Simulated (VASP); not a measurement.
**KNbO3: relaxation of cell and atoms with rev-vdW-DF2**

KNbO3:

```xyz
5
Lattice="4.0292 0.0000 0.0000 0.0000 4.0292 0.0000 0.0000 0.0000 4.0292" Properties=species:S:1:pos:R:3 pbc="T T T"
Nb    2.0146    2.0146    2.0146
K     0.0000    0.0000    0.0000
O     2.0146    2.0146    0.0000
O     2.0146    0.0000    2.0146
O     0.0000    2.0146    2.0146
```

Measurements of this composition are mostly on another form, of space group No. 38.

```
Program                : VASP 6.6.1
Task                   : relaxation of cell and atoms
Functional             : rev-vdW-DF2
Potentials or basis    : VASP PAW PBE potentials, release 64 (Nb_sv, K_sv, O)
Cutoff                 : 600 eV
k mesh                 : 5 × 5 × 5
Occupations            : fermi-dirac, width 0.05 eV
Spin                   : no spin polarisation
Further INCAR settings : ALGO = Normal; EDIFF = 1e-07; IBRION = 2; EDIFFG = -0.005; NSW = 40; ISIF = 3
```

```json
{"Relaxed volume": "12.84 Å³/atom", "Relaxed cell": "a = 4.004 Å, b = 4.004 Å, c = 4.004 Å, α = 90.00°, β = 90.00°, γ = 90.00°", "Space group after relaxing (to 0.05 Å)": "Pm-3m (No. 221)", "Energy gained by relaxing": "2.5 meV/atom", "Ionic steps": "3", "Pressure after relaxing": "0.0 GPa", "Band gap on the k mesh": "1.65 eV, indirect (least direct gap 2.19 eV)"}
```

Step by step:
| step | energy change (eV) | largest force (eV/Å) | pressure (GPa) | volume (Å³) |
| --- | --- | --- | --- | --- |
| 1 | 0.0000 | 0.0000 | -3.28 | 65.41 |
| 2 | 0.0031 | 0.0000 | 3.94 | 62.91 |
| 3 | -0.0125 | 0.0000 | -0.02 | 64.21 |

Final structure:
```yaml
crystal:
  lattice:
    - [4.00441, 0.00000, 0.00000]
    - [0.00000, 4.00441, 0.00000]
    - [0.00000, 0.00000, 4.00441]
  atoms:
    - { symbol: Nb, position: [0.50000, 0.50000, 0.50000] }
    - { symbol: K, position: [0.00000, 0.00000, 0.00000] }
    - { symbol: O, position: [0.50000, 0.50000, 0.00000] }
    - { symbol: O, position: [0.50000, 0.00000, 0.50000] }
    - { symbol: O, position: [0.00000, 0.50000, 0.50000] }
```

Levels at points of the mesh, in eV from the valence-band top:
| k point | band 18 | band 19 | band 20 | band 21 | band 22 | band 23 |
| --- | --- | --- | --- | --- | --- | --- |
| (0.00, 0.00, 0.00) | -0.54 | -0.54 | -0.54 | 1.65 | 1.65 | 1.65 |

Wall time 110 s on 1 thread of Intel(R) Xeon(R) Platinum 8488C (Sapphire Rapids), with other jobs on the host, peak memory 0.4 GiB.

Caveat: the PAW data sets were made with another functional, which shifts forces and pressure a little; an odd mesh through Γ misses points on the zone boundary, where band edges often lie.
